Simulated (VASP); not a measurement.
Input of a VASP 6.6.1 run:

POSCAR

```
InAs
1.0
    4.3113997005      0.0000000000      0.0000000000
   -2.1556998503      3.7337816665      0.0000000000
    0.0000000000      0.0000000000      7.0887855800
In As
2 2
Direct
    0.3333333333      0.6666666667      0.0005881400
    0.6666666667      0.3333333333      0.5005881400
    0.3333333333      0.6666666667      0.3749118600
    0.6666666667      0.3333333333      0.8749118600
```

INCAR.step1

```
  ALGO = Normal
  EDIFF = 1E-6
  ENCUT = 520
  GGA = PE
  ISIF = 2
  ISMEAR = -1
  LASPH = True
  LCHARG = True
  LREAL = False
  LWAVE = False
  NBANDS = 26
  NELM = 100
  PREC = Accurate
  SIGMA = 0.05
```

Contents of KPOINTS.step1:

```
k-points
0
Gamma
  7 7 4
```

Contents of INCAR.step2:

```
  ALGO = Normal
  EDIFF = 1E-6
  ENCUT = 520
  GGA = PE
  ICHARG = 11
  ISIF = 2
  ISMEAR = 0
  LASPH = True
  LCHARG = False
  LREAL = False
  LWAVE = False
  NBANDS = 26
  NELM = 100
  PREC = Accurate
  SIGMA = 0.05
```

File KPOINTS.step2:

```
path GMKGALHA,LM,KH
20
line-mode
reciprocal
 0.0000000000  0.0000000000  0.0000000000  G
 0.5000000000  0.0000000000  0.0000000000  M

 0.5000000000  0.0000000000  0.0000000000  M
 0.3333333333  0.3333333333  0.0000000000  K

 0.3333333333  0.3333333333  0.0000000000  K
 0.0000000000  0.0000000000  0.0000000000  G

 0.0000000000  0.0000000000  0.0000000000  G
 0.0000000000  0.0000000000  0.5000000000  A

 0.0000000000  0.0000000000  0.5000000000  A
 0.5000000000  0.0000000000  0.5000000000  L

 0.5000000000  0.0000000000  0.5000000000  L
 0.3333333333  0.3333333333  0.5000000000  H

 0.3333333333  0.3333333333  0.5000000000  H
 0.0000000000  0.0000000000  0.5000000000  A

 0.5000000000  0.0000000000  0.5000000000  L
 0.5000000000  0.0000000000  0.0000000000  M

 0.3333333333  0.3333333333  0.0000000000  K
 0.3333333333  0.3333333333  0.5000000000  H
```

Potentials or basis: VASP PAW PBE potentials, release 54 (In_d, As).

The run is started by

```bash
$ cat potpaw_PBE.54/In_d/POTCAR potpaw_PBE.54/As/POTCAR > POTCAR
$ cp INCAR.step1 INCAR
$ cp KPOINTS.step1 KPOINTS
$ mpirun -np 1 vasp_std > vasp.out
$ cp INCAR.step2 INCAR
$ cp KPOINTS.step2 KPOINTS
$ mpirun -np 1 vasp_std > vasp.out
```

(1) Predict the band gap along the path.

## Answers

(1) none (metal or under the smearing width).

Caveat: spin-orbit coupling is left out, which moves the levels of the heavy elements; this crystal is a semiconductor, whose small gap the functional closes, so the metal is an error of the method.

Time and hardware: the PBE band structure behind this (4 atoms in its input) took 2 min of wall time on one MPI rank of Intel Xeon 6975P-C (Granite Rapids). The host was shared with other jobs, which can slow a run.
